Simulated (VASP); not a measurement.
# NiH (Fm-3m) in VASP: further runs

One crystal, NiH, is run at these levels: LDA; tasks: single point, relaxation of cell and atoms.

Program: VASP 6.6.1. These are calculated values, not measurements. Logs are shortened: lines on timing, memory, paths and dates and some standing lists are left out, and cuts for length are marked.

### 1 The structure

The structure is cubic, space group Fm-3m (No. 225). Conventional cell: a = 3.722 Å, b = 3.722 Å, c = 3.722 Å, α = 90.00°, β = 90.00°, γ = 90.00°. Ni (site symmetry m-3m) has 6 H at 1.86 Å as nearest neighbours. H (site symmetry m-3m) has 6 Ni at 1.86 Å as nearest neighbours.

The cell comes from a database or a generator and needn't be the stable form of this composition.

### 2 Single point, LDA (relaxed again under DFT LDA, scalar-relativistic, plane waves, PAW)

Contents of INCAR:

```
SYSTEM = NiH
ALGO     = Normal         ! electronic algorithm
EDIFF    = 1E-6           ! SCF threshold, eV
ENCUT    = 520            ! plane-wave cutoff, eV
GGA      = CA             ! functional
ISIF     = 2              ! what is computed and relaxed
ISMEAR   = 0              ! smearing method
LASPH    = .True.         ! aspherical terms in the spheres
LCHARG   = .False.        ! write CHGCAR
LREAL    = .False.        ! projectors in reciprocal space
LWAVE    = .False.        ! write WAVECAR
NBANDS   = 12             ! bands
NELM     = 100            ! most SCF steps
PREC     = Accurate       ! precision mode
SIGMA    = 0.1            ! smearing width, eV
```

Contents of KPOINTS:

```
k-points
0
Gamma
  20 20 20
  0 0 0
```

Contents of POSCAR:

```
NiH
1.0
    0.0000000000      1.8174291638      1.8174291638
    1.8174291638      0.0000000000      1.8174291638
    1.8174291638      1.8174291638      0.0000000000
Ni H
1 1
Direct
    0.0000000000      0.0000000000      0.0000000000
    0.5000000000      0.5000000000      0.5000000000
```

Potentials or basis: VASP PAW LDA potentials, release 64 (Ni, H).

Command:

```sh
cat potpaw_LDA.64/Ni/POTCAR potpaw_LDA.64/H/POTCAR > POTCAR
mpirun -np 1 vasp_std > vasp.out
```

OUTCAR:

```text
SYSTEM = NiH
   EDIFF = 1E-6
   ENCUT = 520
   GGA = CA
   ISIF = 2
   ISMEAR = 0
   LASPH = .True.
   LREAL = .False.
   NELM = 100
   PREC = Accurate

 ion  position               nearest neighbor table
   1  0.000  0.000  0.000-   2 1.82   2 1.82   2 1.82   2 1.82   2 1.82   2 1.82
   2  0.500  0.500  0.500-   1 1.82   1 1.82   1 1.82   1 1.82   1 1.82   1 1.82

  LATTYP: Found a face centered cubic cell.
 ALAT       =     3.6348583276

  Lattice vectors:

 A1 = (   0.0000000000,   1.8174291638,   1.8174291638)
 A2 = (   1.8174291638,   0.0000000000,   1.8174291638)
 A3 = (   1.8174291638,   1.8174291638,   0.0000000000)

Analysis of symmetry for initial positions (statically):
=====================================================================
 Subroutine PRICEL returns:
 Original cell was already a primitive cell.

 Routine SETGRP: Setting up the symmetry group for a
 face centered cubic supercell.

 Subroutine GETGRP returns: Found 48 space group operations
 (whereof 48 operations were pure point group operations)
 out of a pool of 48 trial point group operations.

The static configuration has the point symmetry O_h .

Analysis of symmetry for dynamics (positions and initial velocities):
=====================================================================
 Subroutine PRICEL returns:
 Original cell was already a primitive cell.

 Routine SETGRP: Setting up the symmetry group for a
 face centered cubic supercell.

 Subroutine GETGRP returns: Found 48 space group operations
 (whereof 48 operations were pure point group operations)
 out of a pool of 48 trial point group operations.

The dynamic configuration has the point symmetry O_h .

 Subroutine INISYM returns: Found 48 space group operations
 (whereof 48 operations are pure point group operations),
 and found     1 'primitive' translations

----------------------------------------------------------------------------------------

                                     Primitive cell

  volume of cell :      12.0061

  direct lattice vectors                    reciprocal lattice vectors
     0.000000000  1.817429164  1.817429164    -0.275113886  0.275113886  0.275113886
     1.817429164  0.000000000  1.817429164     0.275113886 -0.275113886  0.275113886
     1.817429164  1.817429164  0.000000000     0.275113886  0.275113886 -0.275113886

  length of vectors
     2.570232972  2.570232972  2.570232972     0.476511229  0.476511229  0.476511229

  position of ions in fractional coordinates (direct lattice)
     0.000000000  0.000000000  0.000000000
     0.500000000  0.500000000  0.500000000

  ion indices of the primitive-cell ions
   primitive index   ion index
                 1           1
                 2           2

----------------------------------------------------------------------------------------

 KPOINTS: k-points

Automatic generation of k-mesh.
 Grid dimensions read from file:
 generate k-points for:   20   20   20

 Generating k-lattice:

  Cartesian coordinates                     Fractional coordinates (reciprocal lattice)
    -0.013755694  0.013755694  0.013755694     0.050000000  0.000000000  0.000000000
     0.013755694 -0.013755694  0.013755694     0.000000000  0.050000000  0.000000000
     0.013755694  0.013755694 -0.013755694     0.000000000  0.000000000  0.050000000

  Length of vectors
     0.023825561  0.023825561  0.023825561

  Shift w.r.t. Gamma in fractional coordinates (k-lattice)
     0.000000000  0.000000000  0.000000000

 Subroutine IBZKPT returns following result:
 ===========================================

 Found    256 irreducible k-points:

 Following reciprocal coordinates:
            Coordinates               Weight
  0.000000  0.000000  0.000000      1.000000
  0.050000  0.000000  0.000000      8.000000
  0.100000  0.000000  0.000000      8.000000
  0.150000  0.000000  0.000000      8.000000
  0.200000  0.000000  0.000000      8.000000
  0.250000  0.000000  0.000000      8.000000
[... 16 lines left out ...]
 -0.400000  0.050000  0.000000     24.000000
 -0.350000  0.050000  0.000000     24.000000
 [... further k-points ...]
   k-points           NKPTS =    256   k-points in BZ     NKDIM =    256   number of bands    NBANDS=     12
   number of dos      NEDOS =    301   number of ions     NIONS =      2
   total plane-waves  NPLWV =   8000
   dimension x,y,z NGX =    20 NGY =   20 NGZ =   20
   dimension x,y,z NGXF=    40 NGYF=   40 NGZF=   40
   ions per type =               1   1
   NGX,Y,Z   is equivalent  to a cutoff of  12.94, 12.94, 12.94 a.u.
   NGXF,Y,Z  is equivalent  to a cutoff of  25.87, 25.87, 25.87 a.u.
 SYSTEM =  NiH
   PREC   = accura    normal or accurate (medium, high low for compatibility)
   ISTART =      0    job   : 0-new  1-cont  2-samecut
   ICHARG =      2    charge: 1-file 2-atom 10-const
   ISPIN  =      1    spin polarized calculation?
   LNONCOLLINEAR =      F non collinear calculations
   LSORBIT =      F    spin-orbit coupling
   LASPH  =      T    aspherical Exc in radial PAW
   ENCUT  =  520.0 eV  38.22 Ry    6.18 a.u.   4.78  4.78  4.78*2*pi/ulx,y,z
   NELM   =    100;   NELMIN=  2; NELMDL= -5     # of ELM steps
   EDIFF  = 0.1E-05   stopping-criterion for ELM
   LREAL  =      F    real-space projection
   EDIFFG = 0.1E-04   stopping-criterion for IOM
   NSW    =      0    number of steps for IOM
   IBRION =     -1    ionic relax: 0-MD 1-quasi-New 2-CG
   NFREE  =      0    steps in history (QN), initial steepest desc. (CG)
   ISIF   =      2    stress and relaxation
   ISYM   =      2    0-nonsym 1-usesym 2-fastsym
   POTIM  = 0.5000    time-step for ionic-motion
   TEBEG  =    0.0;   TEEND  =   0.0 temperature during run
   PSTRESS=    0.0 pullay stress
   NELECT =      11.0000    total number of electrons
   NUPDOWN=      -1.0000    fix difference up-down
   EMIN   =  10.00;   EMAX   =-10.00  energy-range for DOS
   EFERMI =   0.00;   METHOD = LEGACY
   ISMEAR =     0;   SIGMA  =   0.10  broadening in eV -4-tet -1-fermi 0-gaus
   EFERMI_NEDOS =   21; number of points for ismear=-14 and -15
   IALGO  =     38    algorithm
   IMIX   =      4    mixing-type and parameters
     AMIX     =   0.40;   BMIX     =  1.00
     AMIX_MAG =   1.60;   BMIX_MAG =  1.00
  volume/ion in A,a.u.               =       6.00        40.51
  Fermi-wavevector in a.u.,A,eV,Ry     =   1.590028  3.004718 34.398121  2.528191
  Thomas-Fermi vector in A             =   2.688787
   LORBIT       =      0    0 simple, 1 ext, 2 COOP (PROOUT), +10 PAW based schemes
   GGA     = CA    functional components
   LHFCALC =     F    Hartree Fock is set to
   AEXX    =    0.0000 exact exchange contribution
   IVDW    =     0    specifies the selected vdW correction
   LEPSILON=     F    determine dielectric tensor
   LRPA    =     F    only Hartree local field effects (RPA)
 non-spin polarized calculation
 Gauss-broadening in eV      SIGMA  =   0.10
  energy-cutoff  :      520.00
  volume of cell :       12.01
 maximum number of plane-waves:       332
   NGX =  9   NGY =  9   NGZ =  9

 number of electron      10.9999991 magnetization

 Free energy of the ion-electron system (eV)
  ---------------------------------------------------
  ext. energy  EPLUGINS =         0.00000000
  ---------------------------------------------------
  free energy    TOTEN  =       -10.39874415 eV

  energy without entropy =      -10.39594684  energy(sigma->0) =      -10.39734550

 E-fermi :   9.8107     XC(G=0): -13.8432

 val. band max:        9.7973944969   @ k =  -0.3000   0.2000   0.0500
 cond. band min:       9.8378789610   @ k =   0.4500   0.3000   0.0000
 fundamental gap:      0.0404844640
 Fermi energy:         9.8106798058

 k-point     1 :       0.0000    0.0000    0.0000
  band No.  band energies     occupation
      1      -2.9790      2.00000
      2       7.5963      2.00000
      3       7.5963      2.00000
      4       7.5963      2.00000
      5       8.4947      2.00000
      6       8.4947      2.00000
      7      25.4454      0.00000
      8      31.4083      0.00000
      9      31.5584      0.00000
     10      31.5584      0.00000
     11      31.5584      0.00000
     12      36.8795      0.00000

 k-point     2 :       0.0500    0.0000    0.0000
  band No.  band energies     occupation
      1      -2.8933      2.00000
      2       7.5671      2.00000
      3       7.6171      2.00000
      4       7.6171      2.00000
      5       8.4817      2.00000
      6       8.4817      2.00000
      7      24.9455      0.00000
      8      30.8490      0.00000
      9      31.4927      0.00000
     10      31.4927      0.00000
     11      31.8383      0.00000
     12      37.0459      0.00000

 k-point     3 :       0.1000    0.0000    0.0000
  band No.  band energies     occupation
      1      -2.6379      2.00000
      2       7.4809      2.00000
      3       7.6709      2.00000
      4       7.6709      2.00000
      5       8.4521      2.00000
      6       8.4521      2.00000
      7      23.6979      0.00000
      8      29.6228      0.00000
      9      31.3275      0.00000
     10      31.3275      0.00000
     11      32.6594      0.00000
     12      37.4507      0.00000
[... 286 lines left out ...]
 k-point    23 :      -0.4000    0.0500    0.0000
  band No.  band energies     occupation
      1       2.1513      2.00000
      2       5.4582      2.00000
      3       7.3793      2.00000
      4       7.4055      2.00000
      5       9.1176      2.00000
      6       9.2786      2.00000
      7      14.4527      0.00000
      8      23.1559      0.00000
      9      29.3837      0.00000
     10      31.3515      0.00000
     11      32.8800      0.00000
     12      34.4273      0.00000

 k-point    24 :      -0.3500    0.0500    0.0000
  band No.  band energies     occupation
      1       1.1985      2.00000
      2       6.0136      2.00000
      3       7.4420      2.00000
      4       7.4778      2.00000
      5       8.9465      2.00000
      6       9.1593      2.00000
      7      15.3953      0.00000
      8      23.6457      0.00000
      9      29.2828      0.00000
     10      32.2430      0.00000
     11      32.7330      0.00000
     12      35.0336      0.00000

 [... further k-points ...]
[... 5 lines left out ...]
  --------------------------------------------------------------------------------------
  -------------------------------------------------------------------------------------
  Total        0.0173977      0.0173977      0.0173977     -0.0000000     -0.0000000      0.0000000
  in kB        2.3216620      2.3216620      2.3216620     -0.0000000     -0.0000000      0.0000000
  external PRESSURE =       2.3216620 kB  Pullay stress =       0.0000000 kB

 VOLUME and BASIS-vectors are now :
 -----------------------------------------------------------------------------
  energy-cutoff  :      520.00
  volume of cell :       12.01
      direct lattice vectors                 reciprocal lattice vectors
     0.000000000  1.817429164  1.817429164    -0.275113886  0.275113886  0.275113886
     1.817429164  0.000000000  1.817429164     0.275113886 -0.275113886  0.275113886
     1.817429164  1.817429164  0.000000000     0.275113886  0.275113886 -0.275113886

 POSITION                                       TOTAL-FORCE (eV/Angst)
 -----------------------------------------------------------------------------------
      0.00000      0.00000      0.00000        -0.000000      0.000000     -0.000000
      1.81743      1.81743      1.81743         0.000000     -0.000000      0.000000
 -----------------------------------------------------------------------------------
    total drift:                                0.000000     -0.000000     -0.000000

  FREE ENERGIE OF THE ION-ELECTRON SYSTEM (eV)
  ---------------------------------------------------
  free  energy   TOTEN  =       -10.3987441495 eV

  energy  without entropy=      -10.3959468441  energy(sigma->0) =      -10.39734550
```

Wall time 12 s (1 thread of Intel Xeon 6975P-C (Granite Rapids), shared host); peak memory 0.15 GiB.

Results:

```yaml
Free_energy: -10.3987 eV
Pressure: 0.2 GPa
Band_gap_on_the_k_mesh: none (metal or under the smearing width)
```

### 3 Relaxation of cell and atoms, LDA

Contents of INCAR:

```
PREC = Accurate
ENCUT = 600
EDIFF = 1E-6
ISMEAR = 0
SIGMA = 0.1
LREAL = False
LASPH = True
NELM = 100
ALGO = Normal
ISIF = 3
LWAVE = False
LCHARG = False
GGA = CA
IBRION = 2
NSW = 70
EDIFFG = -0.005
```

Contents of KPOINTS:

```
regular mesh
0
Gamma
  20 20 20
```

Contents of POSCAR:

```
NiH
1.0
    0.0000000000      1.8609933599      1.8609933599
    1.8609933599      0.0000000000      1.8609933599
    1.8609933599      1.8609933599      0.0000000000
Ni H
1 1
Direct
    0.0000000000      0.0000000000      0.0000000000
    0.5000000000      0.5000000000      0.5000000000
```

Potentials or basis: VASP PAW LDA potentials, release 64 (Ni, H).

Command:

```sh
cat potpaw_LDA.64/Ni/POTCAR potpaw_LDA.64/H/POTCAR > POTCAR
mpirun -np 1 vasp_std > vasp.out
```

It took 23 s on 1 thread of Intel Xeon 6975P-C (Granite Rapids), shared host; peak memory 0.17 GiB.

The run converged. Its results:

```
Free energy                            : -10.3999 eV
Relaxed volume                         : 6.01 Å³/atom
Relaxed cell                           : a = 2.571 Å, b = 2.571 Å, c = 2.571 Å, α = 60.00°, β = 60.00°, γ = 60.00°
Space group after relaxing (to 0.05 Å) : Fm-3m (No. 225)
Energy gained by relaxing              : 21.1 meV/atom
Ionic steps                            : 3
Pressure after relaxing                : 0.1 GPa
Band gap on the k mesh                 : none (metal or under the smearing width)
```

Step by step:
```
step  energy change (eV)  largest force (eV/Å)  pressure (GPa)  volume (Å³)
   1              0.0000                0.0000          -14.50        12.89
   2             -0.0400                0.0000            3.88        11.83
   3             -0.0422                0.0000            0.07        12.02
```

Final structure:
```xyz
2
Lattice="0.0000 1.8179 1.8179 1.8179 0.0000 1.8179 1.8179 1.8179 0.0000" Properties=species:S:1:pos:R:3 pbc="T T T"
Ni    0.0000    0.0000    0.0000
H     1.8179    1.8179    1.8179
```

Levels at points of the mesh, in eV from the Fermi level:
```csv
k point,band 4,band 5,band 6,band 7,band 8,band 9
"(0.00, 0.00, 0.00)",-2.21,-1.31,-1.31,15.63,21.59,21.74
"(0.50, 0.00, 0.00)",-2.48,-0.53,-0.53,3.99,13.21,21.25
"(0.50, 0.50, 0.00)",-0.29,-0.29,0.33,4.04,11.19,11.19
```
